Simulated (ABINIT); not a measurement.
Runs of ABINIT 10.8.3 (patched build) on CsI. It takes space group Pm-3m (No. 221, cubic). Conventional cell: a = 4.567 Å, b = 4.567 Å, c = 4.567 Å, α = 90.00°, β = 90.00°, γ = 90.00°. Around Cs (site symmetry m-3m) lie 8 I at 3.95 Å. I (site symmetry m-3m) is surrounded by 8 Cs at 3.95 Å. 

```tsv
task	level	potentials or basis	cutoff (eV)	fine-grid cutoff	gap on the mesh (eV)	pressure (GPa)
band structure	LDA-PZ	JTH PAW LDA v2.0	544	1088.46 eV	3.51	-
band structure	revPBE	JTH PAW PBE v2.0	544	1088.46 eV	(b)	1.7
band structure	BP86	JTH PAW PBE v2.0	544	1088.46 eV	3.86	0.7
band structure	PW91	JTH PAW PBE v2.0	544	1088.46 eV	3.87	0.5
band structure	AM05	JTH PAW PBE v2.0	544	1088.46 eV	3.87	(a)
```

Alike in all rows: no spin polarisation; cell as given; k mesh 6 × 6 × 6; smearing fermi-dirac 0.05 eV.

Problem. Fill in the values left out.

Solution. (a) 0.2; (b) 4.10.

Caveats: spin-orbit coupling is left out, which moves the levels of the heavy elements; the PAW data sets were made with another functional, which shifts forces and pressure a little (some runs).

A k mesh can miss the band edges, and the runs leave out spin-orbit coupling on Cs, I.

Runs at the PBE level aren't shown here.

Wall time of the runs with 2 atoms in the input: LDA-PZ band structure, 31 s; BP86 band structure, 35 s; revPBE band structure, 36 s; AM05 band structure, 39 s; PW91 band structure, 47 s. They ran on one thread of Arm Neoverse V1. Launch command: `abinit run.abi > log 2>&1`. Each time covers all that its run computed. The hosts were shared with other jobs.
